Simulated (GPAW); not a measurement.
# CdTe (F-43m) in GPAW: a series of runs, part 2 of 3

GPAW 26.7.0. The steps go on from the part before.

## (4) Band structure, TPSS, spin-orbit coupling, no magnetisation

The input, run.py:

```python
import numpy as np
from ase.dft.bandgap import bandgap
from ase.io import write
from ase.spacegroup import crystal
from ase.units import GPa
from gpaw import GPAW, PW
from gpaw.spinorbit import soc_eigenstates

# Te 4c
# Cd 4a
atoms = crystal(['Te', 'Cd'],
                basis=[[0.25, 0.25, 0.25],
                       [0.0, 0.0, 0.0]],
                spacegroup=216, setting=1,  # F-43m
                cellpar=[6.41, 6.41, 6.41, 90.0, 90.0, 90.0],
                primitive_cell=True)

calc = GPAW(mode=PW(600),
            xc='MGGA_X_TPSS+MGGA_C_TPSS',
            kpts={'size': (6, 6, 6), 'gamma': True},
            occupations={'name': 'fermi-dirac', 'width': 0.05},
            nbands=18,
            convergence={'density': 1e-05, 'energy': 1e-05},
            eigensolver='davidson',
            maxiter=150,
            txt='gpaw.txt')
atoms.calc = calc
energy = atoms.get_potential_energy()
forces = atoms.get_forces()
stress = atoms.get_stress()
calc.write('gs.gpw')
write('result.traj', atoms)
print(f'Energy: {energy:.6f} eV')
print('Forces (eV/A):')
print(forces.round(4))
print('Stress (GPa):', (stress / GPa).round(3))
print('Fermi level:', round(calc.get_fermi_level(), 4), 'eV')
print(f'Gap: {bandgap(calc)[0]:.4f} eV, direct: {bandgap(calc, direct=True)[0]:.4f} eV')

path = atoms.cell.bandpath('GXWKGLUWLK,UX', npoints=60, eps=1e-4)
bs_calc = calc.fixed_density(kpts=path, symmetry='off', nbands=31,
                             convergence={'bands': 'CBM+6.0', 'eigenstates': 1e-6}, txt='bands.txt')
bs = bs_calc.band_structure()
bs.write('bs.json')
print(f'Gap on the path: {bandgap(bs_calc)[0]:.4f} eV')

soc = soc_eigenstates(bs_calc, theta=0, phi=0, ignore_xc_potential=True)
np.savetxt('soc_bands.dat', soc.eigenvalues(), fmt='%.4f')
mesh = soc_eigenstates('gs.gpw', theta=0, phi=0, ignore_xc_potential=True)
np.savetxt('soc_mesh.dat', mesh.eigenvalues(), fmt='%.4f')
print('Fermi level with spin-orbit coupling:', round(mesh.fermi_level, 4), 'eV')
```

Potentials or basis: GPAW PAW data sets (gpaw-data 1.2.1), pw.

Run with:

```
$ OMP_NUM_THREADS=1 python run.py
```

gpaw.txt:

```text
__  _  _
 | _ |_)|_||  |
 |__||  | ||/\| - 26.7.0

Input parameters:
  mode=PW(ecut=600.0),
  convergence={'density': 1e-05, 'energy': 1e-05},
  eigensolver=Davidson(niter=2),
  kpts=MonkhorstPack(size=(6, 6, 6), gamma=True),
  maxiter=150,
  nbands=18,
  occupations=Occupations(name='fermi-dirac', width=0.05),
  xc=XC(name='MGGA_X_TPSS+MGGA_C_TPSS')

Diagonalizing LCAO Hamiltonian
Converting LCAO to pw mode

            Te

       Cd

Atoms  # Å, Bohr magnetons
|   | symbol |        x |        y |        z |    initial magnetic moments |
|---|--------|----------|----------|----------|-----------------------------|
| 0 |     Te | 1.602500 | 1.602500 | 1.602500 | ( 0.0000,  0.0000,  0.0000) |
| 1 |     Cd | 0.000000 | 0.000000 | 0.000000 | ( 0.0000,  0.0000,  0.0000) |

Unit cell  # Å
| periodic |        x |        y |        z |  lengths |    angles |
|----------|----------|----------|----------|----------|-----------|
|      yes | 0.000000 | 3.205000 | 3.205000 | 4.532554 | 60.000000 |
|      yes | 3.205000 | 0.000000 | 3.205000 | 4.532554 | 60.000000 |
|      yes | 3.205000 | 3.205000 | 0.000000 | 4.532554 | 60.000000 |

Number of symmetries: 24
Symmetry operations  # r_c * U_cc + t_c -> r_c
|    | kind |            matrix            |
|----|------|------------------------------|
|  0 |  E   |  1, 0, 0,  0, 1, 0,  0, 0, 1 |
|  1 |  σ   |  1, 0, 0,  0, 0, 1,  0, 1, 0 |
|  2 |  σ   |  1, 0,-1,  0, 1,-1,  0, 0,-1 |
|  3 |  C3  |  1, 0,-1,  0, 0,-1,  0, 1,-1 |
|  4 |  C3  |  1,-1, 0,  0,-1, 1,  0,-1, 0 |
|  5 |  σ   |  1,-1, 0,  0,-1, 0,  0,-1, 1 |
[... 153 lines left out ...]
|iter:   1| |   43.333679 | +1.46 |       |
|iter:   2| |  -16.130421 | +0.47 | -0.84 |
|iter:   3| |  -16.410309 | -1.30 | -1.25 |
|iter:   4| |  -16.183422 | -1.59 | -1.25 |
|iter:   5| |  -16.210311 | -2.76 | -1.56 |
|iter:   6| |  -16.186761 | -3.11 | -1.59 |
|iter:   7| |  -16.179580 | -3.07 | -1.93 |
|iter:   8| |  -16.179704 | -4.84 | -2.69 |
|iter:   9| |  -16.179839 | -5.03 | -2.80 |
|iter:  10| |  -16.179816c| -6.27 | -3.08 |
|iter:  11| |  -16.179806c| -6.19 | -3.12 |
|iter:  12| |  -16.179783c| -5.74 | -3.25 |
|iter:  13| |  -16.179790c| -6.58 | -3.75 |
|iter:  14| |  -16.179791c| -7.54c| -4.30 |
|iter:  15| |  -16.179791c| -8.35c| -4.85 |
|iter:  16| |  -16.179791c| -9.66c| -5.63c|

Converged in 16 steps
Energy contributions relative to reference atoms: (reference = -336963.801770)

Energy contributions:
  Kinetic:          19.532637
  Coulomb:         -17.637451
  Zero:              0.396431
  External:          0.000000
  Xc:              -18.471408
  Entropy:          -0.000000
  Spinorbit:         0.000000
  ----------------------------
  Free energy:     -16.179791
  Extrapolated:    -16.179791

dipole moment: (-25.765284, -25.765284, -25.765284)  # |e|*Ang

Fermi level: 4.604
Eigenvalues  # (at kpt = [0.000, 0.000, 0.000])
| band index |      eig [eV] | occ [0-2] |
|------------|---------------|-----------|
|          0 |        -7.416 |     2.000 |
|          1 |        -4.342 |     2.000 |
|          2 |        -4.342 |     2.000 |
|          3 |        -4.342 |     2.000 |
|          4 |        -4.062 |     2.000 |
|          5 |        -4.062 |     2.000 |
[... 10 lines left out ...]
|         16 |        14.346 |     0.000 |
|         17 |        14.346 |     0.000 |

Gap: 1.080 eV
Transition (v -> c):
  (s=0, k=0, n=8, [0.00, 0.00, 0.00]) -> (s=0, k=0, n=9, [0.00, 0.00, 0.00])
No difference between direct/indirect transitions

Forces  # eV/Ang
|       x |       y |       z |
|---------|---------|---------|
| 0.00000 | 0.00000 | 0.00000 |  # Te   0
| 0.00000 | 0.00000 | 0.00000 |  # Cd   1

Stress tensor  # eV/Ang^3
|         x |         y |         z |
|-----------|-----------|-----------|
| -0.020886 |  0.000000 | -0.000000 |
|  0.000000 | -0.020886 | -0.000000 |
| -0.000000 | -0.000000 | -0.020886 |

# Writing to gs.gpw (mode='')
```

bands.txt:

```text
Diagonalizing LCAO Hamiltonian
Converting LCAO to pw mode
convergence criteria:
- Maximum integral of absolute [eigenst]ate change: 1e-06 eV^2 / valence electron
maximum number of iterations: 150

SCF iterations
|iter     | |      energy | eigst |  dens |
|---------|-|-------------|-------|-------|
[... 69 lines left out ...]
         [0.41071429, 0.41071429, 0.67857143],
         [0.39285714, 0.39285714, 0.71428571],
         [0.375     , 0.375     , 0.75      ],
         [0.625     , 0.25      , 0.625     ],
         [0.59375   , 0.1875    , 0.59375   ],
         [0.5625    , 0.125     , 0.5625    ],
         [0.53125   , 0.0625    , 0.53125   ],
         [0.5       , 0.        , 0.5       ]])),
  maxiter=150,
  nbands=31,
  occupations=Occupations(name='fermi-dirac', width=0.05),
  symmetry=Symmetry(point_group=False, time_reversal=False),
  xc=XC(name='MGGA_X_TPSS+MGGA_C_TPSS')
```

What came out:

| Item | Value |
| --- | --- |
| Free energy | -16.1798 eV |
| Pressure | 3.3 GPa |
| Band gap on the k mesh | 0.77 eV, direct |
| Band gap along the path | 0.77 eV, direct |

Levels at the corners of the path, in eV from the valence-band top:
```tsv
point	band 15	band 16	band 17	band 18	band 19	band 20	band 21	band 22
Γ	0.00	0.00	0.00	0.00	0.77	0.77	4.14	4.14
X	-2.52	-2.52	-2.15	-2.15	2.35	2.35	2.47	2.47
W	-3.13	-2.64	-2.63	-2.60	3.94	4.38	4.49	4.56
K	-3.25	-2.93	-1.98	-1.94	2.67	2.71	4.28	4.49
Γ	0.00	0.00	0.00	0.00	0.77	0.77	4.14	4.14
L	-1.44	-1.44	-0.87	-0.87	1.69	1.69	4.92	4.92
U	-3.25	-2.93	-1.98	-1.94	2.67	2.71	4.28	4.49
W	-3.13	-2.64	-2.63	-2.60	3.94	4.38	4.49	4.56
L	-1.44	-1.44	-0.87	-0.87	1.69	1.69	4.92	4.92
K	-3.25	-2.93	-1.98	-1.94	2.67	2.71	4.28	4.49
U	-3.25	-2.93	-1.98	-1.94	2.67	2.71	4.28	4.49
X	-2.52	-2.52	-2.15	-2.15	2.35	2.35	2.47	2.47
```

Caveat: spin-orbit coupling was added after a scalar SCF, so levels and gaps hold it while energy, forces, pressure and moments don't; this program's spin-orbit splittings come out too wide for heavy elements; the PAW data sets were made with another functional, which shifts forces and pressure a little.

## (5) Equation of state, rSCAN

The input, run.py:

```python
from ase.eos import EquationOfState
from ase.io import Trajectory
from ase.spacegroup import crystal
from ase.units import GPa
from gpaw import GPAW, PW

# Te 4c
# Cd 4a
atoms = crystal(['Te', 'Cd'],
                basis=[[0.25, 0.25, 0.25],
                       [0.0, 0.0, 0.0]],
                spacegroup=216, setting=1,  # F-43m
                cellpar=[6.41, 6.41, 6.41, 90.0, 90.0, 90.0],
                primitive_cell=True)

traj = Trajectory('eos.traj', 'w')
volumes, energies = [], []
for x in [0.94, 0.96, 0.98, 1.0, 1.02, 1.04, 1.06]:
    a = atoms.copy()
    a.set_cell(atoms.cell * x**(1 / 3), scale_atoms=True)
    calc = GPAW(mode=PW(600),
                xc='MGGA_X_RSCAN+MGGA_C_RSCAN',
                kpts={'size': (6, 6, 6), 'gamma': True},
                occupations={'name': 'fermi-dirac', 'width': 0.05},
                nbands=18,
                convergence={'density': 1e-05, 'energy': 1e-05},
                maxiter=150,
                txt=f'eos-{x:.2f}.txt')
    a.calc = calc
    energies.append(a.get_potential_energy(force_consistent=True))
    volumes.append(a.get_volume())
    p = -a.get_stress()[:3].mean() / GPa
    calc.write(f'eos-{x:.2f}.gpw')
    traj.write(a)
    print(f'{x:.2f} {volumes[-1]:10.4f} A^3 {energies[-1]:14.6f} eV {p:9.3f} GPa', flush=True)

v0, e0, B = EquationOfState(volumes, energies, eos='birchmurnaghan').fit()
print(f'V0 = {v0:.4f} A^3, E0 = {e0:.6f} eV, B0 = {B / GPa:.2f} GPa')
```

Run with:

```
$ OMP_NUM_THREADS=1 python run.py
```

Results (log left out):

- Equilibrium volume: 35.06 Å³/atom (rough: see the caveat)
- Bulk modulus: 40 GPa (rough)

Energy against volume, from the lowest point:
| volume (Å³/atom) | energy (meV/atom) |
| --- | --- |
| 30.947 | 76.59 |
| 31.605 | 51.91 |
| 32.263 | 32.69 |
| 32.922 | 18.35 |
| 33.580 | 8.42 |
| 34.239 | 2.44 |
| 34.897 | 0.00 |

Caveat: the minimum lies near or beyond the end of the volumes run; the PAW data sets were made with another functional, which shifts forces and pressure a little. The run has no spin-orbit coupling, so splittings on Te are missing.

## (6) Band structure, BEEF-vdW, spin-orbit coupling, no magnetisation

The input, run.py:

```python
import numpy as np
import spglib
from ase import Atoms
from ase.dft.bandgap import bandgap
from ase.io import read, write
from gpaw import GPAW, PW
from gpaw.spinorbit import soc_eigenstates

atoms = read('CdTe.cif')
cell, positions, numbers = spglib.find_primitive(
    (atoms.cell[:], atoms.get_scaled_positions(), atoms.numbers), symprec=1e-4)
atoms = Atoms(numbers, cell=cell, scaled_positions=positions, pbc=True)

calc = GPAW(mode=PW(600),
            xc={'name': 'BEEF-vdW', 'backend': 'libvdwxc'},
            kpts={'size': (6, 6, 6), 'gamma': True},
            occupations={'name': 'fermi-dirac', 'width': 0.05},
            nbands=18,
            convergence={'density': 1e-05, 'energy': 1e-05},
            maxiter=150,
            txt='gpaw.txt')
atoms.calc = calc
energy = atoms.get_potential_energy()
forces = atoms.get_forces()
calc.write('gs.gpw')
write('result.traj', atoms)
print(f'Energy: {energy:.6f} eV')
print('Forces (eV/A):')
print(forces.round(4))
print('Fermi level:', round(calc.get_fermi_level(), 4), 'eV')
print(f'Gap: {bandgap(calc)[0]:.4f} eV, direct: {bandgap(calc, direct=True)[0]:.4f} eV')

path = atoms.cell.bandpath('GXWKGLUWLK,UX', npoints=60, eps=1e-4)
bs_calc = calc.fixed_density(kpts=path, symmetry='off', nbands=31,
                             convergence={'bands': 'CBM+6.0', 'eigenstates': 1e-6}, txt='bands.txt')
bs = bs_calc.band_structure()
bs.write('bs.json')
print(f'Gap on the path: {bandgap(bs_calc)[0]:.4f} eV')

soc = soc_eigenstates(bs_calc, theta=0, phi=0)
np.savetxt('soc_bands.dat', soc.eigenvalues(), fmt='%.4f')
mesh = soc_eigenstates('gs.gpw', theta=0, phi=0)
np.savetxt('soc_mesh.dat', mesh.eigenvalues(), fmt='%.4f')
print('Fermi level with spin-orbit coupling:', round(mesh.fermi_level, 4), 'eV')
```

The input, CdTe.cif:

```cif
data_CdTe
_cell_length_a 6.41000000
_cell_length_b 6.41000000
_cell_length_c 6.41000000
_cell_angle_alpha 90.00000000
_cell_angle_beta 90.00000000
_cell_angle_gamma 90.00000000
_space_group_name_H-M_alt 'F-43m'
_space_group_name_Hall 'F -4 2 3'
_space_group_IT_number 216
loop_
_space_group_symop_operation_xyz
'x,y,z'
'y,-x,-z'
'-x,-y,z'
'-y,x,-z'
'x,-y,-z'
'y,x,z'
'-x,y,-z'
'-y,-x,z'
'z,x,y'
'-z,y,-x'
'z,-x,-y'
'-z,-y,x'
'-z,x,-y'
'z,y,x'
'-z,-x,y'
'z,-y,-x'
'y,z,x'
'-x,-z,y'
'-y,z,-x'
'x,-z,-y'
'-y,-z,x'
'x,z,y'
'y,-z,-x'
'-x,z,-y'
'x,y+1/2,z+1/2'
'y,-x+1/2,-z+1/2'
'-x,-y+1/2,z+1/2'
'-y,x+1/2,-z+1/2'
'x,-y+1/2,-z+1/2'
'y,x+1/2,z+1/2'
'-x,y+1/2,-z+1/2'
'-y,-x+1/2,z+1/2'
'z,x+1/2,y+1/2'
'-z,y+1/2,-x+1/2'
'z,-x+1/2,-y+1/2'
'-z,-y+1/2,x+1/2'
'-z,x+1/2,-y+1/2'
'z,y+1/2,x+1/2'
'-z,-x+1/2,y+1/2'
'z,-y+1/2,-x+1/2'
'y,z+1/2,x+1/2'
'-x,-z+1/2,y+1/2'
'-y,z+1/2,-x+1/2'
'x,-z+1/2,-y+1/2'
'-y,-z+1/2,x+1/2'
'x,z+1/2,y+1/2'
'y,-z+1/2,-x+1/2'
'-x,z+1/2,-y+1/2'
'x+1/2,y,z+1/2'
'y+1/2,-x,-z+1/2'
'-x+1/2,-y,z+1/2'
'-y+1/2,x,-z+1/2'
'x+1/2,-y,-z+1/2'
'y+1/2,x,z+1/2'
'-x+1/2,y,-z+1/2'
'-y+1/2,-x,z+1/2'
'z+1/2,x,y+1/2'
'-z+1/2,y,-x+1/2'
'z+1/2,-x,-y+1/2'
'-z+1/2,-y,x+1/2'
'-z+1/2,x,-y+1/2'
'z+1/2,y,x+1/2'
'-z+1/2,-x,y+1/2'
'z+1/2,-y,-x+1/2'
'y+1/2,z,x+1/2'
'-x+1/2,-z,y+1/2'
'-y+1/2,z,-x+1/2'
'x+1/2,-z,-y+1/2'
'-y+1/2,-z,x+1/2'
'x+1/2,z,y+1/2'
'y+1/2,-z,-x+1/2'
'-x+1/2,z,-y+1/2'
'x+1/2,y+1/2,z'
'y+1/2,-x+1/2,-z'
'-x+1/2,-y+1/2,z'
'-y+1/2,x+1/2,-z'
'x+1/2,-y+1/2,-z'
'y+1/2,x+1/2,z'
'-x+1/2,y+1/2,-z'
'-y+1/2,-x+1/2,z'
'z+1/2,x+1/2,y'
'-z+1/2,y+1/2,-x'
'z+1/2,-x+1/2,-y'
'-z+1/2,-y+1/2,x'
'-z+1/2,x+1/2,-y'
'z+1/2,y+1/2,x'
'-z+1/2,-x+1/2,y'
'z+1/2,-y+1/2,-x'
'y+1/2,z+1/2,x'
'-x+1/2,-z+1/2,y'
'-y+1/2,z+1/2,-x'
'x+1/2,-z+1/2,-y'
'-y+1/2,-z+1/2,x'
'x+1/2,z+1/2,y'
'y+1/2,-z+1/2,-x'
'-x+1/2,z+1/2,-y'
loop_
_atom_site_label
_atom_site_type_symbol
_atom_site_symmetry_multiplicity
_atom_site_Wyckoff_symbol
_atom_site_fract_x
_atom_site_fract_y
_atom_site_fract_z
_atom_site_occupancy
Te1 Te 4 c 0.2500000000 0.2500000000 0.2500000000 1
Cd1 Cd 4 a 0.0000000000 0.0000000000 0.0000000000 1
```

Potentials or basis: GPAW PAW data sets (gpaw-data 1.2.1), pw.

Run with:

```
$ OMP_NUM_THREADS=1 python run.py
```

gpaw.txt:

```text
__  _  _
 | _ |_)|_||  |
 |__||  | ||/\| - 26.7.0

Input parameters:
  mode=PW(ecut=600.0),
  convergence={'density': 1e-05, 'energy': 1e-05},
  kpts=MonkhorstPack(size=(6, 6, 6), gamma=True),
  maxiter=150,
  nbands=18,
  occupations=Occupations(name='fermi-dirac', width=0.05),
  xc=XC(name='BEEF-vdW', backend='libvdwxc')

Diagonalizing LCAO Hamiltonian
Converting LCAO to pw mode

            Te

       Cd

Atoms  # Å, Bohr magnetons
|   | symbol |        x |        y |        z |    initial magnetic moments |
|---|--------|----------|----------|----------|-----------------------------|
| 0 |     Te | 1.602500 | 1.602500 | 1.602500 | ( 0.0000,  0.0000,  0.0000) |
| 1 |     Cd | 0.000000 | 0.000000 | 0.000000 | ( 0.0000,  0.0000,  0.0000) |

Unit cell  # Å
| periodic |        x |        y |        z |  lengths |    angles |
|----------|----------|----------|----------|----------|-----------|
|      yes | 0.000000 | 3.205000 | 3.205000 | 4.532554 | 60.000000 |
[... 176 lines left out ...]
|iter:   6| | -323.624150 | -4.94 | -2.87 |
|iter:   7| | -323.624167c| -6.04 | -3.32 |
|iter:   8| | -323.624168c| -7.21 | -4.13 |
|iter:   9| | -323.624168c| -8.03c| -4.57 |
|iter:  10| | -323.624168c| -8.62c| -5.56c|

Converged in 10 steps
Energy contributions relative to reference atoms: (reference = -336963.801770)

Energy contributions:
  Kinetic:          52.178894
  Coulomb:         -47.942631
  Zero:              0.478586
  External:          0.000000
  Xc:             -328.339017
  Entropy:          -0.000001
  Spinorbit:         0.000000
  ----------------------------
  Free energy:    -323.624168
  Extrapolated:   -323.624168

dipole moment: (-25.500704, -25.500704, -25.500704)  # |e|*Ang

Fermi level: 4.454
Eigenvalues  # (at kpt = [0.000, 0.000, 0.000])
| band index |      eig [eV] | occ [0-2] |
|------------|---------------|-----------|
|          0 |        -7.339 |     2.000 |
|          1 |        -4.667 |     2.000 |
|          2 |        -4.667 |     2.000 |
|          3 |        -4.667 |     2.000 |
|          4 |        -4.403 |     2.000 |
|          5 |        -4.403 |     2.000 |
[... 10 lines left out ...]
|         16 |        14.075 |     0.000 |
|         17 |        14.075 |     0.000 |

Gap: 0.991 eV
Transition (v -> c):
  (s=0, k=0, n=8, [0.00, 0.00, 0.00]) -> (s=0, k=0, n=9, [0.00, 0.00, 0.00])
No difference between direct/indirect transitions

Forces  # eV/Ang
|        x |        y |        z |
|----------|----------|----------|
| -0.00000 | -0.00000 | -0.00000 |  # Te   0
| -0.00000 | -0.00000 | -0.00000 |  # Cd   1

# Writing to gs.gpw (mode='')
```

bands.txt:

```text
Diagonalizing LCAO Hamiltonian
Converting LCAO to pw mode
convergence criteria:
- Maximum integral of absolute [eigenst]ate change: 1e-06 eV^2 / valence electron
maximum number of iterations: 150

SCF iterations
|iter     | |      energy | eigst |  dens |
|---------|-|-------------|-------|-------|
[... 66 lines left out ...]
         [0.41071429, 0.41071429, 0.67857143],
         [0.39285714, 0.39285714, 0.71428571],
         [0.375     , 0.375     , 0.75      ],
         [0.625     , 0.25      , 0.625     ],
         [0.59375   , 0.1875    , 0.59375   ],
         [0.5625    , 0.125     , 0.5625    ],
         [0.53125   , 0.0625    , 0.53125   ],
         [0.5       , 0.        , 0.5       ]])),
  maxiter=150,
  nbands=31,
  occupations=Occupations(name='fermi-dirac', width=0.05),
  symmetry=Symmetry(point_group=False, time_reversal=False),
  xc=XC(name='BEEF-vdW', backend='libvdwxc')
```

Results:

- Free energy: -323.6242 eV
- Band gap on the k mesh: 0.67 eV, direct
- Band gap along the path: 0.67 eV, direct

Levels at the corners of the path, in eV from the valence-band top:
| point | band 14 | band 15 | band 16 | band 17 | band 18 | band 19 | band 20 | band 21 | band 22 | band 23 |
| --- | --- | --- | --- | --- | --- | --- | --- | --- | --- | --- |
| Γ | -0.97 | 0.00 | 0.00 | 0.00 | 0.00 | 0.67 | 0.67 | 4.10 | 4.10 | 4.49 |
| X | -4.73 | -2.45 | -2.45 | -2.07 | -2.07 | 2.28 | 2.28 | 2.44 | 2.44 | 8.55 |
| W | -4.44 | -3.07 | -2.56 | -2.55 | -2.52 | 3.85 | 4.31 | 4.38 | 4.46 | 5.26 |
| K | -4.48 | -3.18 | -2.85 | -1.92 | -1.88 | 2.62 | 2.65 | 4.19 | 4.41 | 7.10 |
| Γ | -0.97 | 0.00 | 0.00 | 0.00 | 0.00 | 0.67 | 0.67 | 4.10 | 4.10 | 4.49 |
| L | -4.87 | -1.43 | -1.43 | -0.83 | -0.83 | 1.64 | 1.64 | 4.85 | 4.85 | 5.01 |
| U | -4.48 | -3.18 | -2.85 | -1.92 | -1.88 | 2.62 | 2.65 | 4.19 | 4.41 | 7.10 |
| W | -4.44 | -3.07 | -2.56 | -2.55 | -2.52 | 3.85 | 4.31 | 4.38 | 4.46 | 5.26 |
| L | -4.87 | -1.43 | -1.43 | -0.83 | -0.83 | 1.64 | 1.64 | 4.85 | 4.85 | 5.01 |
| K | -4.48 | -3.18 | -2.85 | -1.92 | -1.88 | 2.62 | 2.65 | 4.19 | 4.41 | 7.10 |
| U | -4.48 | -3.18 | -2.85 | -1.92 | -1.88 | 2.62 | 2.65 | 4.19 | 4.41 | 7.10 |
| X | -4.73 | -2.45 | -2.45 | -2.07 | -2.07 | 2.28 | 2.28 | 2.44 | 2.44 | 8.55 |

Caveat: spin-orbit coupling was added after a scalar SCF, so levels and gaps hold it while energy, forces, pressure and moments don't; this program's spin-orbit splittings come out too wide for heavy elements; the PAW data sets were made with another functional, which shifts forces and pressure a little.

(Continued in part 3 of 3.)
